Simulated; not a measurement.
Runs of the program on BaO2. Symmetry: I4/mmm, No. 139, tetragonal system. The conventional cell has a = 3.802 Å, b = 3.802 Å, c = 6.779 Å, α = 90.00°, β = 90.00°, γ = 90.00°. Ba (site symmetry 4/mmm) has 10 O at 2.65 to 2.79 Å as nearest neighbours. Around O (site symmetry 4mm) lie 1 O at 1.48 Å.

| task | level | spin | k mesh | smearing | points for each segment of the path | mesh quality | gap on the mesh (eV) | pressure (GPa) | largest force (eV/Å) |
| --- | --- | --- | --- | --- | --- | --- | --- | --- | --- |
| band structure | HSE06 | off | 5 × 5 × 5 | fermi-dirac 0.05 eV | 4 | coarse | (a) | 0.1 | 0.68 |
| single point | LDA | off | 10 × 10 × 10 | gaussian 0.02 eV | - | not flagged | 2.05 | -5.2 | 0.58 |
| single point | PBE | off | 10 × 10 × 10 | gaussian 0.1 eV | - | not flagged | 2.26 | (c) | 0.07 |
| density of states | LDA | SOC, no magnetisation | 7 × 7 × 7 | gaussian 0.05 eV | - | not flagged | 2.12 | -5.2 | (b) |

Alike in all rows: potentials or basis built-in PAW; cell as given; cutoff (eV) 420.

**Question.** Fill in the values left out.

**Answer.** (a) 3.97; (b) 0.57; (c) 2.9.

Caveats: some runs use coarse meshes; spin-orbit coupling is left out, which moves the levels of the heavy elements (some runs); the PAW data sets come from PBE, with cores solved anew for the run's functional, which leaves a small shift of forces and pressure (some runs); the k mesh misses the band edges, so the gap on the mesh is wider than the one along the path (some runs); the thresholds are loose for stress (some runs); odd divisions of the mesh miss points on the zone boundary, where band edges often lie, so the gap on the mesh can be too wide (some runs).

A k mesh can miss the band edges, and rows without SOC leave out spin-orbit coupling on Ba.

Cost: 4 timed runs behind this (inputs of 3 atoms) took 2 s to 3.3 min of wall time each, on 2 threads of Arm Neoverse V2. Among them: PBE single point, 2 s; LDA single point, 2.4 s; HSE06 band structure, 3.3 min. Launch command: `dft run input.yaml --threads 2 --pin off --max-ram 5632MiB --backend cpu --events-out ev --progress --plain --runs-dir out`. This isn't a like-for-like benchmark. The hosts were shared with other jobs. The program was a development build.
